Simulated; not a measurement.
**TaSe2 (P6_3/mmc): electronic heat capacity and spin susceptibility from the density of states**

The calculation used an electronic-structure code, DFT PBE+D3(BJ), scalar-relativistic, plane waves, PAW.

Plane waves to 420 eV, a k mesh through Γ of 12×12×4 on the computed 6-atom cell and Gaussian smearing (0.10 eV); no spin polarisation.

Relaxed cell: P6_3/mmc, a = 3.425 Å, b = 3.425 Å, c = 12.363 Å, α = 90.00°, β = 90.00°, γ = 120.00°, 6 atoms in the primitive cell.

The density of states at the Fermi level is 4.992 states/eV in the cell of 6 atoms (2 formula units; both spins, tetrahedra on a 18×18×6 mesh).

Question: What Sommerfeld coefficient and Pauli susceptibility does this give?

Answer: Per formula unit N(E_F) = 2.496 states/eV. γ = (π²/3) k_B² N(E_F) N_A = 2.357 mJ/(mol K²) per state/eV, so γ = 5.9 mJ/(mol K²), a mole of formula units. χ_P = μ_B² N(E_F) N_A = 3.23×10⁻⁵ emu/mol per state/eV gives 8.1×10⁻⁵ emu/mol. This is the bare band result: a measured γ of the same phase is as a rule larger by a factor 1 + λ from phonons and spin fluctuations, the spin part of χ is larger by the Stoner factor, and a measured χ also holds orbital and core terms. N(E_F) at one energy is sensitive to the mesh where the density of states has sharp peaks.

Spin-orbit coupling is left out, which matters for the bands of heavy elements.

Cost: 1 run of about 3.1 core-minutes, on Intel Xeon Platinum 8259CL (Skylake/Cascade Lake) (shared hosts).